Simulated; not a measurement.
## How the functional changes InAg3 (COD cell start)

The compound was started in one structure type and brought to zero pressure at each level (plane-wave PAW code unnamed, Gaussian smearing of 0.05 eV, scalar-relativistic unless SOC, spin–orbit coupling, is named).

The start was a cell as deposited in COD.

The cell at PBE (neighbours within 15 % of each site's shortest distance, so a longer bond may be listed from one end only): Symmetry: Pm-3m, No. 221, cubic system. Conventional cell: a = 4.232 Å, b = 4.232 Å, c = 4.232 Å, α = 90.00°, β = 90.00°, γ = 90.00°. In (site symmetry m-3m) has 12 Ag at 2.99 Å as nearest neighbours. Around Ag (site symmetry 4/mmm) lie 4 In at 2.99 Å and 8 Ag at 2.99 Å.

```csv
level,cutoff (eV),k-mesh,final group,a (Å),V (Å³/atom),gap (eV),B0 (GPa),E_f (eV/atom)
PBE,420,8×8×8,Pm-3m,4.232,18.95,metal,79,-0.03
```

Question: Estimate the row for r²SCAN (500 eV, 8×8×8 mesh).

Answer: final group Pm-3m, a (Å) 4.184, V (Å³/atom) 18.31, gap (eV) metal, E_f (eV/atom) -0.04.

Volumes against PBE: r²SCAN −3.3 %. The functionals agree on the formation energy within the error of about 0.01 to 0.02 eV/atom.

The PAW datasets were made for PBE. E_f is the formation energy from the elements run alike, at 0 K, without zero-point energy; it is good to about 0.01 eV/atom as a calculation.

All runs used the PAW datasets of the set soft_2.

Wall time of the runs with 4 atoms in the input, where recorded: PBE single point (5 runs), 1.1 to 9.4 s each on 4 threads of Arm Neoverse V2; r2SCAN single point, 9.2 s on 4 threads of Intel Xeon 6975P-C (Granite Rapids). Each time covers all that its run computed. The hosts were shared, so the times are rough. The program was a development build.
